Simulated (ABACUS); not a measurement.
# KNbO3 (P4mm) in ABACUS: notebook

One crystal, KNbO3, is run at these levels: PBE; tasks: single point.

Everything below comes from runs of ABACUS 3.10.1. Logs are shortened: lines on timing, memory, paths and dates and some standing lists are left out, and cuts for length are marked.

## Step 1: The crystal as given

The structure is tetragonal, space group P4mm (No. 99). The conventional cell has a = 3.996 Å, b = 3.996 Å, c = 4.063 Å, α = 90.00°, β = 90.00°, γ = 90.00°. Nb (site symmetry 4mm) is surrounded by 5 O at 1.85 to 2.00 Å. K (site symmetry 4mm) has 12 O at 2.79 to 2.91 Å as nearest neighbours. O (site symmetry 2mm) is surrounded by 2 Nb at 2.00 Å. O (site symmetry 4mm) is surrounded by 1 Nb at 1.85 Å.

Measurements of this composition are mostly on another form, of space group No. 38.

## Step 2: Single point, PBE

File INPUT:

```
INPUT_PARAMETERS
suffix              KNbO3
calculation         scf
basis_type          lcao
pseudo_dir          ./
orbital_dir         ./
symmetry            1
dft_functional      pbe
ecutwfc             100
pseudo_rcut         10
nspin               1
nbands              24
ks_solver           genelpa
smearing_method     fd
smearing_sigma      0.00367493
scf_thr             1e-07
scf_nmax            100
mixing_type         broyden
mixing_beta         0.7
cal_force           1
cal_stress          1
out_mul             1
```

File STRU:

```
ATOMIC_SPECIES
Nb 92.9064 Nb.upf
K 39.0983 K.upf
O 15.9990 O.upf

NUMERICAL_ORBITAL
Nb_confined-atom_7au_3s2p2d1f.orb
K_confined-atom_10au_3s2p1d.orb
O_confined-atom_6au_2s2p1d.orb

LATTICE_CONSTANT
1.8897261246

LATTICE_VECTORS
3.9960000000 0.0000000000 0.0000000000
0.0000000000 3.9960000000 0.0000000000
0.0000000000 0.0000000000 4.0630000000

ATOMIC_POSITIONS
Direct

Nb
0.0
1
0.5000000000 0.5000000000 0.5000000000 1 1 1

K
0.0
1
0.0000000000 0.0000000000 0.0180000000 1 1 1

O
0.0
3
0.0000000000 0.5000000000 0.5400000000 1 1 1
0.5000000000 0.0000000000 0.5400000000 1 1 1
0.5000000000 0.5000000000 0.0440000000 1 1 1
```

File KPT:

```
K_POINTS
0
Gamma
7 7 7 0 0 0
```

Potentials or basis: PseudoDojo NC SR 0.4.1 PBE standard, DZP LCAO (the cutoffs set its grid).

Command:

```sh
$ OMP_NUM_THREADS=1 mpirun -np 4 abacus > log
```

running log:

```text
ABACUS v3.10.1

               Atomic-orbital Based Ab-initio Computation at UStc

 ------------------------------------------------------------------------------------

 READING GENERAL INFORMATION
                           global_out_dir = OUT.KNbO3/
                           global_in_card = INPUT
                               pseudo_dir = ./
                              orbital_dir = ./
                                    DSIZE = 4
                                    GSIZE = 1

 READING UNITCELL INFORMATION
                                    ntype = 3
                  lattice constant (Bohr) = 1.88973
              lattice constant (Angstrom) = 1

 READING ATOM TYPE 1
                               atom label = Nb
                      L=0, number of zeta = 3
                      L=1, number of zeta = 2
                      L=2, number of zeta = 2
                      L=3, number of zeta = 1
             number of atom for this type = 1

 READING ATOM TYPE 2
                               atom label = K
                      L=0, number of zeta = 3
                      L=1, number of zeta = 2
                      L=2, number of zeta = 1
             number of atom for this type = 1

 READING ATOM TYPE 3
                               atom label = O
                      L=0, number of zeta = 2
                      L=1, number of zeta = 2
                      L=2, number of zeta = 1
             number of atom for this type = 3

                        TOTAL ATOM NUMBER = 5
DIRECT COORDINATES
    atom                   x                   y                   z     mag                  vx                  vy                  vz
taud_Nb1            0.5000000000        0.5000000000        0.5000000000  0.0000        0.0000000000        0.0000000000        0.0000000000
taud_K1            0.0000000000        0.0000000000        0.0180000000  0.0000        0.0000000000        0.0000000000        0.0000000000
taud_O1            0.0000000000        0.5000000000        0.5400000000  0.0000        0.0000000000        0.0000000000        0.0000000000
taud_O2            0.5000000000        0.0000000000        0.5400000000  0.0000        0.0000000000        0.0000000000        0.0000000000
taud_O3            0.5000000000        0.5000000000        0.0440000000  0.0000        0.0000000000        0.0000000000        0.0000000000

                          Volume (Bohr^3) = 437.819
                             Volume (A^3) = 64.878

 Lattice vectors: (Cartesian coordinate: in unit of a_0)
               +3.996                  +0                  +0
                   +0              +3.996                  +0
                   +0                  +0              +4.063
 Reciprocal vectors: (Cartesian coordinate: in unit of 2 pi/a_0)
             +0.25025                  -0                  +0
[... 245 lines left out ...]
                                   glayer = [ 5, 5, 5 ]
                             glayer_minus = [ 4, 4, 4 ]

Find the coordinate range of the input atom(unit:lat0).
                                  min_tau = [ -16, -16, -16.2 ]
                                  max_tau = [ 18, 18, 18.4 ]
                                BoxNumber = [ 9, 9, 9 ]

 SETUP EXTENDED REAL SPACE GRID FOR GRID INTEGRATION
                          real space grid = [ 50, 50, 50 ]
                 big cell numbers in grid = [ 10, 10, 10 ]
             meshcell numbers in big cell = [ 5, 5, 5 ]
                        extended fft grid = [ 14, 14, 14 ]
                dimension of extened grid = [ 39, 39, 39 ]
                            UnitCellTotal = 125
              Atom number in sub-FFT-grid = 5
    Local orbitals number in sub-FFT-grid = 79
                                ParaV.nnr = 53900
                                 init_chg = atomic

 LCAO ALGORITHM --------------- ION=   1  ELEC=   1--------------------------------

 Density error is 0.162626758948
----------------------------------------------------------
     Energy           Rydberg                 eV
----------------------------------------------------------
 E_KohnSham     -283.2353589559      -3853.6147568756
 E_Harris       -282.1964371472      -3839.4795005006
 E_Fermi        0.7306911089         9.9415625587
----------------------------------------------------------
[... 113 lines left out ...]
 Density error is 8.7544402957e-08
----------------------------------------------------------
     Energy           Rydberg                 eV
----------------------------------------------------------
 E_KohnSham     -284.3203896726      -3868.3773571282
 E_KS(sigma->0) -284.3203896721      -3868.3773571204
 E_Harris       -284.3203918704      -3868.3773870307
 E_band         -16.5846921690       -225.6463130742
 E_one_elec     -72.7515556933       -989.8356957929
 E_Hartree      57.9233508986        788.0876194738
 E_xc           -64.0532853341       -871.4896561631
 E_Ewald        -205.4388995427      -2795.1396246303
 E_entropy(-TS) -0.0000000012        -0.0000000157
 E_descf        0.0000000000         0.0000000000
 E_exx          0.0000000000         0.0000000000
 E_Fermi        0.6751817554         9.1863190591
----------------------------------------------------------

 charge density convergence is achieved
 final etot is -3868.3773571 eV
 EFERMI = 9.1863190591 eV

 STATE ENERGY(eV) AND OCCUPATIONS    NSPIN == 1
 1/40 kpoint (Cartesian) = 0.0000 0.0000 0.0000 (1835 pws)
       1       -46.6503     0.00583090
       2       -22.8380     0.00583090
       3       -22.7022     0.00583090
       4       -22.7022     0.00583090
       5       -19.0066     0.00583090
       6       -8.76659     0.00583090
[... 146 lines left out ...]
      23        11.8123    7.24206e-25
      24        14.3424    7.64560e-47

[... levels at 34 further k points ...]

 correction force for each atom along direction 1 is -0.00109173
 correction force for each atom along direction 2 is -0.000715533
 correction force for each atom along direction 3 is -2.85592e-09
------------------------------------------------------------------------------------------
 TOTAL-FORCE (eV/Angstrom)
------------------------------------------------------------------------------------------
                       Nb1         0.0000000000         0.0000000000         0.4097324851
                        K1         0.0000000000         0.0000000000        -0.0025213302
                        O1         0.0000000000         0.0000000000        -0.0144033796
                        O2         0.0000000000         0.0000000000        -0.0144033796
                        O3         0.0000000000         0.0000000000        -0.3784043958
------------------------------------------------------------------------------------------

----------------------------------------------------------------
 TOTAL-STRESS (KBAR)
----------------------------------------------------------------
        34.3091230283         0.0000000000         0.0000000000
         0.0000000000        34.3091230283         0.0000000000
         0.0000000000         0.0000000000        64.2783359251
----------------------------------------------------------------
 TOTAL-PRESSURE: 44.298861 KBAR

 --------------------------------------------
 !FINAL_ETOT_IS -3868.3773571282013108 eV
 --------------------------------------------
```

stdout:

```text
ABACUS v3.10.1

               Atomic-orbital Based Ab-initio Computation at UStc

%%%%%%%%%%%%%%%%%%%%%%%%%%%%%%%%%%%%%%%%%%%%%%%%%%%%%%%%%%%%%%%%%%%%%%%%%%%%%%%%%%%%%%%%%%%%%%%%%%%%%%%%%
 Warning: the number of valence electrons in pseudopotential > 5 for Nb: [Kr] 4d4 5s1
[... 40 lines left out ...]
 TOTAL-STRESS (KBAR)
----------------------------------------------------------------
        34.3091230283         0.0000000000         0.0000000000
         0.0000000000        34.3091230283         0.0000000000
         0.0000000000         0.0000000000        64.2783359251
----------------------------------------------------------------
 TOTAL-PRESSURE: 44.298861 KBAR
```

mulliken.txt:

```text
 0
CALCULATE THE MULLIkEN ANALYSIS FOR EACH ATOM
 Total charge:	40
Decomposed Mulliken populations
0                             Zeta of Nb              Spin 1
[... 28 lines left out ...]

fz^3                                   0              0.1049
fxz^2                                  0              0.0798
fyz^2                                  0              0.0681
fzx^2-zy^2                             0              0.0567
fxyz                                   0              0.0022
fx^3-3*xy^2                            0              0.1103
f3yx^2-y^3                             0              0.0667
SUM OVER M                                            0.4888
SUM OVER M+Zeta                                       0.4888

SUM OVER M+Zeta+L                                    12.1349

Total Charge on atom:                 Nb             12.1349
[... 110 lines left out ...]
SUM OVER M+Zeta+L                                     6.5451

Total Charge on atom:                  O              6.5451
```

Run time: 21 s. Hardware: 4 MPI ranks of Intel Xeon Platinum 8259CL at 2.50GHz (Skylake/Cascade Lake), shared host; peak memory 0.6 GiB.

What came out:

```
Free energy            : -3868.3774 eV
Pressure               : 4.4 GPa
Largest force          : 0.410 eV/Å
Band gap on the k mesh : 1.55 eV, indirect (least direct gap 2.37 eV)
Mulliken charges       : Nb +0.87; K +0.83; O -0.44, -0.71, -0.55 e
```

Forces in eV/Å, atoms in the order of the input:
```
Nb   0.000  0.000  0.410
K    0.000  0.000 -0.003
O    0.000  0.000 -0.014
O    0.000  0.000 -0.014
O    0.000  0.000 -0.378
```

Stress tensor (GPa, compression positive):
```
3.43 0.00 0.00
0.00 3.43 0.00
0.00 0.00 6.43
```

Caveat: the atomic orbitals were generated for these runs and aren't a published set; Mulliken charges move with the basis; an odd mesh through Γ misses points on the zone boundary, where band edges often lie; the basis of atomic orbitals isn't converged, which shifts pressures, moduli and gaps.

## Step 3: Single point, PBE (atoms moved at random, drawn with an rms of 0.05 Å)

INPUT is that of step 2.

File STRU:

```
ATOMIC_SPECIES
Nb 92.9064 Nb.upf
K 39.0983 K.upf
O 15.9990 O.upf

NUMERICAL_ORBITAL
Nb_confined-atom_7au_3s2p2d1f.orb
K_confined-atom_10au_3s2p1d.orb
O_confined-atom_6au_2s2p1d.orb

LATTICE_CONSTANT
1.8897261246

LATTICE_VECTORS
3.9960000000 0.0000000000 0.0000000000
0.0000000000 3.9960000000 0.0000000000
0.0000000000 0.0000000000 4.0630000000

ATOMIC_POSITIONS
Direct

Nb
0.0
1
0.5081630000 0.4908130000 0.4880280000 1 1 1

K
0.0
1
-0.0203830000 -0.0054970000 0.0128290000 1 1 1

O
0.0
3
-0.0013110000 0.4996860000 0.5408660000 1 1 1
0.4968310000 0.0063390000 0.5330200000 1 1 1
0.5010320000 0.4964020000 0.0478820000 1 1 1
```

KPT is that of step 2.

Potentials or basis: PseudoDojo NC SR 0.4.1 PBE standard, DZP LCAO (the cutoffs set its grid).

Command:

```sh
$ OMP_NUM_THREADS=1 mpirun -np 4 abacus > log
```

running log:

```text
ABACUS v3.10.1

               Atomic-orbital Based Ab-initio Computation at UStc

 ------------------------------------------------------------------------------------

 READING GENERAL INFORMATION
                           global_out_dir = OUT.KNbO3/
                           global_in_card = INPUT
                               pseudo_dir = ./
                              orbital_dir = ./
                                    DSIZE = 4
                                    GSIZE = 1

 READING UNITCELL INFORMATION
                                    ntype = 3
                  lattice constant (Bohr) = 1.88973
              lattice constant (Angstrom) = 1
[... 601 lines left out ...]
      24        14.6170    1.12418e-48

[... levels at 166 further k points ...]

 correction force for each atom along direction 1 is 8.15137e-07
 correction force for each atom along direction 2 is -6.04505e-08
 correction force for each atom along direction 3 is -6.66244e-07
------------------------------------------------------------------------------------------
 TOTAL-FORCE (eV/Angstrom)
------------------------------------------------------------------------------------------
                       Nb1        -0.1873284178         0.0157664263         1.8054788031
                        K1         0.3821350719         0.0194154840        -0.0477105056
                        O1        -0.0597071815         0.1526913090        -0.0502835707
                        O2        -0.0386668396        -0.3598295381         0.0977922288
                        O3        -0.0964326330         0.1719563189        -1.8052769556
------------------------------------------------------------------------------------------

----------------------------------------------------------------
 TOTAL-STRESS (KBAR)
----------------------------------------------------------------
        35.5553437317         0.2663399932        -0.5385948719
         0.2663399932        49.0712347846        -1.5446949840
        -0.5385948719        -1.5446949840       138.8856549355
----------------------------------------------------------------
 TOTAL-PRESSURE: 74.504078 KBAR

 --------------------------------------------
 !FINAL_ETOT_IS -3868.2868559603789436 eV
 --------------------------------------------
```

stdout:

```text
ABACUS v3.10.1

               Atomic-orbital Based Ab-initio Computation at UStc

96

%%%%%%%%%%%%%%%%%%%%%%%%%%%%%%%%%%%%%%%%%%%%%%%%%%%%%%%%%%%%%%%%%%%%%%%%%%%%%%%%%%%%%%%%%%%%%%%%%%%%%%%%%
[... 41 lines left out ...]
----------------------------------------------------------------
 TOTAL-STRESS (KBAR)
----------------------------------------------------------------
        35.5553437317         0.2663399932        -0.5385948719
         0.2663399932        49.0712347846        -1.5446949840
        -0.5385948719        -1.5446949840       138.8856549355
----------------------------------------------------------------
 TOTAL-PRESSURE: 74.504078 KBAR
```

mulliken.txt:

```text
 0
CALCULATE THE MULLIkEN ANALYSIS FOR EACH ATOM
 Total charge:	40
Decomposed Mulliken populations
0                             Zeta of Nb              Spin 1
[... 28 lines left out ...]

fz^3                                   0              0.1025
fxz^2                                  0              0.0753
fyz^2                                  0              0.0752
fzx^2-zy^2                             0              0.0567
fxyz                                   0              0.0026
fx^3-3*xy^2                            0              0.0867
f3yx^2-y^3                             0              0.0869
SUM OVER M                                            0.4860
SUM OVER M+Zeta                                       0.4860

SUM OVER M+Zeta+L                                    12.1276

Total Charge on atom:                 Nb             12.1276
[... 110 lines left out ...]
SUM OVER M+Zeta+L                                     6.5164

Total Charge on atom:                  O              6.5164
```

Wall time 31 s (4 MPI ranks of Intel Xeon Platinum 8259CL at 2.50GHz (Skylake/Cascade Lake), shared host); peak memory 0.72 GiB.

Results:

| Quantity | Value |
| --- | --- |
| Free energy | -3868.2869 eV |
| Pressure | 7.5 GPa |
| Largest force | 1.816 eV/Å |
| Band gap on the k mesh | 1.71 eV, indirect (least direct gap 2.54 eV) |
| Mulliken charges | Nb +0.87; K +0.82; O -0.60, -0.58, -0.52 e |

Forces in eV/Å, atoms in the order of the input:
```
Nb  -0.187  0.016  1.805
K    0.382  0.019 -0.048
O   -0.060  0.153 -0.050
O   -0.039 -0.360  0.098
O   -0.096  0.172 -1.805
```

Stress tensor (GPa, compression positive):
```
 3.56  0.03 -0.05
 0.03  4.91 -0.15
-0.05 -0.15 13.89
```

Caveat: the atomic orbitals were generated for these runs and aren't a published set; Mulliken charges move with the basis; an odd mesh through Γ misses points on the zone boundary, where band edges often lie; the basis of atomic orbitals isn't converged, which shifts pressures, moduli and gaps.
